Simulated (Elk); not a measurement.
# In in Elk: density of states with LDA

Aim: the density of states of In with LDA.

Program: Elk 11.2.3 (patched build). These are calculated values, not measurements. Logs are shortened: lines on timing, memory, paths and dates and some standing lists are left out, and cuts for length are marked.

### 1 The cell of the first run

The cell holds a slab with vacuum, 4 atoms: a = 3.335 Å, b = 3.335 Å, c = 23.264 Å, α = 90.00°, β = 90.00°, γ = 120.00°.

### 2 Density of states, LDA (the (0 0 1) slab of In, cut from the database cell, not relaxed)

The input, elk.in:

```
tasks
  0
  10

xctype
  3

rgkmax
  8.0

gmaxvr
  14.0

lmaxapw
  9

lmaxo
  8

nrmtscf
  1.5

nempty
  8

epspot
  1e-06

epsengy
  1e-05

maxscl
  120

stype
  3

swidth
  0.001837466

tforce
  .true.

wplot
  200 100 1
  -0.6 0.5

sppath
  './'

avec
  6.30315273092 0.00000000000 0.00000000000
  -3.15157636538 5.45869038886 0.00000000000
  0.00000000000 0.00000000000 43.96204881972

atoms
  1
  'In.in'
  4
  0.6666666700 0.3333333400 0.3223904780   0.000 0.000 0.000
  0.3333333300 0.6666666600 0.4407968260   0.000 0.000 0.000
  0.6666666700 0.3333333400 0.5592031740   0.000 0.000 0.000
  0.3333333300 0.6666666600 0.6776095220   0.000 0.000 0.000

ngridk
  7 7 1
```

The input, In.in:

```
 'In'                                       : spsymb
 'indium'                                   : spname
  -49.0000                                  : spzn
   209300.4102                              : spmass
  0.285714E-06    2.6000    54.7600    600    : rminsp, rmt, rmaxsp, nrmt
  16                                        : nstsp
   1   0   1   2.00000  T                   : nsp, lsp, ksp, occsp, spcore
   2   0   1   2.00000  T
   2   1   1   2.00000  T
   2   1   2   4.00000  T
   3   0   1   2.00000  T
   3   1   1   2.00000  T
   3   1   2   4.00000  T
   3   2   2   4.00000  T
   3   2   3   6.00000  T
   4   0   1   2.00000  T
   4   1   1   2.00000  F
   4   1   2   4.00000  F
   4   2   2   4.00000  F
   4   2   3   6.00000  F
   5   0   1   2.00000  F
   5   1   1   1.00000  F
   1                                        : apword
    0.1500   0  F                           : apwe0, apwdm, apwve
   0                                        : nlx
   5                                        : nlorb
   0   2                                    : lorbl, lorbord
    0.1500   0  F                           : lorbe0, lorbdm, lorbve
    0.1500   1  F
   1   2                                    : lorbl, lorbord
    0.1500   0  F                           : lorbe0, lorbdm, lorbve
    0.1500   1  F
   2   2                                    : lorbl, lorbord
    0.1500   0  F                           : lorbe0, lorbdm, lorbve
    0.1500   1  F
   1   2                                    : lorbl, lorbord
    0.1500   0  F                           : lorbe0, lorbdm, lorbve
   -2.7840   0  T
   2   2                                    : lorbl, lorbord
    0.1500   0  F                           : lorbe0, lorbdm, lorbve
   -0.6687   0  T
```

Potentials or basis: APW+lo.

The run is started by

```console
OMP_NUM_THREADS=8 elk
```

INFO.OUT:

```text
┌─────────────────────────┐
│ Elk code version 11.2.3 │
└─────────────────────────┘

All units are atomic (Hartree, Bohr, etc.)

┌─────────────────────────────────────────────────┐
│ Ground-state run starting from atomic densities │
└─────────────────────────────────────────────────┘

Lattice vectors :
   6.303152731       0.000000000       0.000000000
  -3.151576365       5.458690389       0.000000000
   0.000000000       0.000000000       43.96204882

Reciprocal lattice vectors :
  0.9968321530      0.5755213118      -0.000000000
   0.000000000       1.151042624       0.000000000
   0.000000000      -0.000000000      0.1429229409

Unit cell volume      :    1512.600421
Brillouin zone volume :   0.1639892532

Muffin-tin inner radius fraction :   0.1000000000E-01

Nuclei treated as point charges

Species : 1 (In)
 parameters loaded from : In.in
 name : indium
 nuclear charge    :   -49.00000000
 electronic charge :    49.00000000
 atomic mass :    209300.4102
 muffin-tin radius :    2.600000000
 number of radial points in muffin-tin :    897
 inner part over the whole radius :   0.9845637000E-02
 number on inner part of muffin-tin    :    645
 approximate nuclear radius :   0.8768807633E-04
 number of mesh points to nuclear radius :    335
 atomic positions (lattice), magnetic fields (Cartesian) :
  1 :   0.16666667  0.33333334  0.32239048    0.00000000  0.00000000  0.00000000
  2 :  -0.16666667 -0.33333334  0.44079683    0.00000000  0.00000000  0.00000000
  3 :   0.16666667  0.33333334 -0.44079683    0.00000000  0.00000000  0.00000000
  4 :  -0.16666667 -0.33333334 -0.32239048    0.00000000  0.00000000  0.00000000

Total number of atoms per unit cell :    4
Total muffin-tin volume :    294.4887066
 ratio of muffin-tin to unit cell volume :   0.1946903507

Spin treatment :
 spin-unpolarised

Number of Bravais lattice symmetries :   24
Number of crystal symmetries         :   12
Crystal has inversion symmetry
Real symmetric eigensolver will be used

k-point grid :      7     7     1
k-point offset :    0.000000000       0.000000000       0.000000000
k-point set is reduced with full crystal symmetry group
Total number of k-points :        8

Muffin-tin radius times maximum |G+k| :    8.000000000
 using average radius
Maximum |G+k| for APW functions       :    3.076923077
Maximum (1/2)|G+k|²                   :    4.733727811
Maximum |G| for potential and density :    14.00000000
Constant for pseudocharge density :    9
 order of it for each species :   16
 order of it for pair densities of each species (exact exchange by exxq0 0: 18) :   13
Radial integration step length :    1

G-vector grid sizes :     30    30   196
Number of G-vectors :    69849

Maximum angular momentum used for
 APW functions            :    9
 outer part of muffin-tin :    8
 inner part of muffin-tin :    2

Total nuclear charge    :   -196.0000000
Total core charge       :    120.0000000
Total valence charge    :    76.00000000
Total excess charge     :    0.000000000
Total electronic charge :    196.0000000

Effective Wigner radius, rₛ :    1.225913550

Number of empty states         :     32
Total number of valence states :     71
Total number of core states    :    120

Third-order local-orbitals added for an l without core states : T
Total number of local-orbitals :     68

Exchange-correlation functional :      3     0     0
 Perdew-Wang/Ceperley-Alder, Phys. Rev. B 45, 13244 (1992)
 gradient requirement :    0
 local density approximation (LDA)

Smearing type :    3
 Fermi-Dirac
Smearing width :   0.1837466000E-02
Effective electronic temperature (K) :    580.2258717

Mixing type :    3
 Broyden mixing, J. Phys. A: Math. Gen. 17, L317 (1984)

Kohn-Sham potential initialised from atomic data

┌──────────────────────────────┐
│ Self-consistent loop started │
└──────────────────────────────┘

┌─────────────────┐
│ Loop number : 1 │
└─────────────────┘

Energies :
 Fermi                       :    -0.55241963445016E-01
 sum of occupied eigenvalues :     -14203.637250870
 electron kinetic            :      24687.517771343
 core electron kinetic       :      23846.163745914
 Coulomb                     :     -47582.475936979
 Coulomb potential           :     -38048.114564145
 nuclear-nuclear             :      5063.7009849946
 electron-nuclear            :     -67269.821662061
 Madelung                    :     -28558.418654906
 xc potential                :     -843.04045806693
 exchange                    :     -600.08266013498
 correlation                 :     -18.719704359046
 electron entropic           :    -0.98926921624365E-03
 total energy                :     -23513.761519400

Density of states at Fermi energy :    97.85654628
 (states/Hartree/unit cell)

Estimated indirect band gap :   0.2645755733E-02
 from k-point 7 to k-point 6
Estimated direct band gap   :   0.2484189454E-01
 at k-point 6

Charges :
 core                        :    120.0000000
 valence                     :    76.00000000
 interstitial                :    6.839104854
 muffin-tins (core leakage)
  species : 1 (In)
   atom 1                    :    47.22940111     (  0.1343474973E-03)
   atom 2                    :    47.35104646     (  0.1353389609E-03)
   atom 3                    :    47.35104646     (  0.1353389609E-03)
   atom 4                    :    47.22940111     (  0.1343474973E-03)
 total in muffin-tins        :    189.1608951
 total calculated charge     :    195.9994535
 total charge                :    196.0000000
 error                       :   0.5465213733E-03

┌─────────────────┐
│ Loop number : 2 │
└─────────────────┘

Energies :
 Fermi                       :    -0.53758484363111E-01
 sum of occupied eigenvalues :     -14203.426652814
 electron kinetic            :      24687.088635444
 core electron kinetic       :      23845.957421201
 Coulomb                     :     -47582.588801623
 Coulomb potential           :     -38049.863945205
 nuclear-nuclear             :      5063.7009849946
 electron-nuclear            :     -67268.297183391
 Madelung                    :     -28557.656829020
 xc potential                :     -840.65134305295
 exchange                    :     -600.08696725687
 correlation                 :     -18.719733652321
 electron entropic           :    -0.98288101945220E-03
 total energy                :     -23514.307849969

Density of states at Fermi energy :    97.33709720
 (states/Hartree/unit cell)

Estimated indirect band gap :   0.2596997916E-02
 from k-point 7 to k-point 6
Estimated direct band gap   :   0.2415754197E-01
 at k-point 6

Charges :
 core                        :    120.0000000
 valence                     :    76.00000000
 interstitial                :    6.839713657
 muffin-tins (core leakage)
  species : 1 (In)
   atom 1                    :    47.23449097     (  0.1342651373E-03)
   atom 2                    :    47.34565220     (  0.1352624234E-03)
   atom 3                    :    47.34565220     (  0.1352624234E-03)
   atom 4                    :    47.23449097     (  0.1342651373E-03)
 total in muffin-tins        :    189.1602863
 total calculated charge     :    195.9994539
 total charge                :    196.0000000
 error                       :   0.5461308216E-03

RMS change in Kohn-Sham potential (target) :   0.8681126875E-01 (  0.1000000000E-05)
Absolute change in total energy (target)   :   0.5463305694     (  0.1000000000E-04)

[... 16 loops left out; their totals and residuals stand in TOTENERGY.OUT and RMSDVS.OUT ...]

┌──────────────────┐
│ Loop number : 19 │
└──────────────────┘

Energies :
 Fermi                       :     0.17523766581661E-01
 sum of occupied eigenvalues :     -14194.134603529
 electron kinetic            :      24694.292226851
 core electron kinetic       :      23847.718742354
 Coulomb                     :     -47587.565383140
 Coulomb potential           :     -38067.510845455
 nuclear-nuclear             :      5063.7009849946
 electron-nuclear            :     -67260.604159704
 Madelung                    :     -28553.809960413
 xc potential                :     -820.91598492550
 exchange                    :     -600.33534315259
 correlation                 :     -18.725062001218
 electron entropic           :    -0.95869917281927E-03
 total energy                :     -23512.334520142

Density of states at Fermi energy :    93.30745749
 (states/Hartree/unit cell)

Estimated indirect band gap :   0.1916342143E-02
 from k-point 7 to k-point 6
Estimated direct band gap   :   0.1859149498E-01
 at k-point 6

Charges :
 core                        :    120.0000000
 valence                     :    76.00000000
 interstitial                :    6.789664403
 muffin-tins (core leakage)
  species : 1 (In)
   atom 1                    :    47.28569885     (  0.1299386698E-03)
   atom 2                    :    47.31946895     (  0.1302950342E-03)
   atom 3                    :    47.31946895     (  0.1302950342E-03)
   atom 4                    :    47.28569885     (  0.1299386698E-03)
 total in muffin-tins        :    189.2103356
 total calculated charge     :    195.9994745
 total charge                :    196.0000000
 error                       :   0.5254674217E-03

RMS change in Kohn-Sham potential (target) :   0.7573504023E-08 (  0.1000000000E-05)
Absolute change in total energy (target)   :   0.6298629160E-05 (  0.1000000000E-04)

Convergence targets achieved

┌──────────────────┐
│ Loop number : 20 │
└──────────────────┘

Energies :
 Fermi                       :     0.17523770129154E-01
 sum of occupied eigenvalues :     -14194.134602880
 electron kinetic            :      24694.292227747
 core electron kinetic       :      23847.718742879
 Coulomb                     :     -47587.565383333
 Coulomb potential           :     -38067.510846365
 nuclear-nuclear             :      5063.7009849946
 electron-nuclear            :     -67260.604159181
 Madelung                    :     -28553.809960150
 xc potential                :     -820.91598426217
 exchange                    :     -600.33534315479
 correlation                 :     -18.725062001072
 electron entropic           :    -0.95869917889738E-03
 total energy                :     -23512.334519441

Density of states at Fermi energy :    93.30745825
 (states/Hartree/unit cell)

Estimated indirect band gap :   0.1916341969E-02
 from k-point 7 to k-point 6
Estimated direct band gap   :   0.1859149474E-01
 at k-point 6

Charges :
 core                        :    120.0000000
 valence                     :    76.00000000
 interstitial                :    6.789664411
 muffin-tins (core leakage)
  species : 1 (In)
   atom 1                    :    47.28569885     (  0.1299386696E-03)
   atom 2                    :    47.31946895     (  0.1302950348E-03)
   atom 3                    :    47.31946895     (  0.1302950348E-03)
   atom 4                    :    47.28569885     (  0.1299386696E-03)
 total in muffin-tins        :    189.2103356
 total calculated charge     :    195.9994745
 total charge                :    196.0000000
 error                       :   0.5254674222E-03

┌──────────────────────────────┐
│ Self-consistent loop stopped │
└──────────────────────────────┘

Warning : core states of species 1 leak from the muffin-tin :   0.1302950348E-03

Wrote STATE.OUT

Forces :
 species :    1 (In)
  atom :    1
   Hellmann-Feynman          :     0.00000000    0.00000000   -0.02090280
   IBS                       :     0.00000000    0.00000000    0.02638775
   total force               :     0.00000000    0.00000000    0.00548495
   total magnitude           :     0.00548495
  atom :    2
   Hellmann-Feynman          :     0.00000000   -0.00000000   -0.04771312
   IBS                       :    -0.00000000    0.00000000    0.05139722
   total force               :    -0.00000000   -0.00000000    0.00368410
   total magnitude           :     0.00368410
  atom :    3
   Hellmann-Feynman          :    -0.00000000   -0.00000000    0.04771312
   IBS                       :     0.00000000    0.00000000   -0.05139722
   total force               :     0.00000000    0.00000000   -0.00368410
   total magnitude           :     0.00368410
  atom :    4
   Hellmann-Feynman          :     0.00000000   -0.00000000    0.02090280
   IBS                       :    -0.00000000    0.00000000   -0.02638775
   total force               :    -0.00000000    0.00000000   -0.00548495
   total magnitude           :     0.00548495
```

It took 18 s on 8 threads of Arm Neoverse V2, shared host; peak memory 0.64 GiB.

Results:

| Quantity | Value |
| --- | --- |
| Free energy | -639803.2162 eV |
| Largest force | 0.282 eV/Å |
| Band gap on the k mesh | none (metal or under the smearing width) |
| Density of states at the Fermi level | 3.43 states/eV per cell |

Forces on the atoms (eV/Å):
```
In   0.000  0.000  0.282
In   0.000  0.000  0.189
In   0.000  0.000 -0.189
In   0.000  0.000 -0.282
```

States per cell in windows of 1 eV (zero at the Fermi level; states under -8 eV left out):
```
from (eV)  total  In1_p  In4_p  In2_p  In3_p  In1_s  In4_s
     -8.0   0.79   0.01   0.01   0.01   0.01   0.08   0.08
     -7.0   1.16   0.02   0.02   0.03   0.03   0.14   0.14
     -6.0   1.25   0.02   0.02   0.03   0.03   0.14   0.14
     -5.0   1.88   0.04   0.04   0.04   0.04   0.22   0.22
     -4.0   1.57   0.03   0.03   0.04   0.04   0.19   0.19
     -3.0   1.02   0.02   0.02   0.02   0.02   0.11   0.11
     -2.0   1.48   0.11   0.11   0.12   0.12   0.04   0.04
     -1.0   2.47   0.17   0.17   0.19   0.19   0.08   0.08
      0.0   1.98   0.18   0.18   0.11   0.11   0.05   0.05
      1.0   2.11   0.18   0.18   0.15   0.15   0.05   0.05
      2.0   2.97   0.24   0.24   0.21   0.21   0.05   0.05
      3.0   2.69   0.20   0.20   0.18   0.18   0.03   0.03
      4.0   3.59   0.25   0.25   0.24   0.24   0.04   0.04
      5.0   3.89   0.25   0.25   0.31   0.31   0.03   0.03
      6.0   4.05   0.24   0.24   0.22   0.22   0.02   0.02
      7.0   3.70   0.22   0.22   0.23   0.23   0.01   0.01
```

Caveat: with lmaxo under 10 this program's forces and energies of distorted or low-symmetry cells aren't converged; some core charge leaks from the spheres.
